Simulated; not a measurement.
Relaxed bulk FeCo:

```xyz
2
Lattice="-2.8004 0.0000 0.0000 0.0000 -2.8004 0.0000 0.0000 0.0000 2.8004" Properties=species:S:1:pos:R:3 pbc="T T T"
Fe    0.0000    0.0000    0.0000
Co   -1.4002   -1.4002    1.4002
```

Miller indices refer to the conventional cell of Pm-3m (No. 221), a = 2.800 Å, b = 2.800 Å, c = 2.800 Å, α = 90.00°, β = 90.00°, γ = 90.00°.

Computed with DFT PBEsol, scalar-relativistic, plane waves, PAW. Cutoff 420 eV, Gaussian smearing of 0.10 eV, collinear spin. A dipole correction acts along the normal.

A relaxed slab with low-index faces, about a nanometre thick, has these properties:

```yaml
Surface_energy_mean_of_both_faces: 2.95 J/m²
Work_function: 4.17 eV (top), 4.07 eV (bottom)
Sequence_of_site_moments_over_0.05_μB_in_size_bottom_to_top: Fe 2.88, Co 1.78, Fe 2.72, Co 1.79, Fe 2.71, Co 1.76, Fe 2.58, Co 1.82 μB
```

**Question.** Which low-index plane was cut, and which atoms end it?

**Answer.** The (100) plane, with Co in the top plane and Fe in the bottom one as cut, before relaxation. The planes from bottom to top: Fe, Co, Fe, Co, Fe, Co, Fe, Co.

Only parallel moments were tried here.

Wall-clock times, where recorded: PBEsol cell relaxation (2 atoms), 12 s; PBEsol single point (2 runs, 2 to 8 atoms), 3.2 to 91 s each; PBEsol relaxation (8 atoms), 4 min. They ran on 2 threads of various AMD EPYC and Intel Xeon processors. The times give a sense of scale, and aren't a controlled comparison. The hosts were shared with other jobs. The program was a development build.
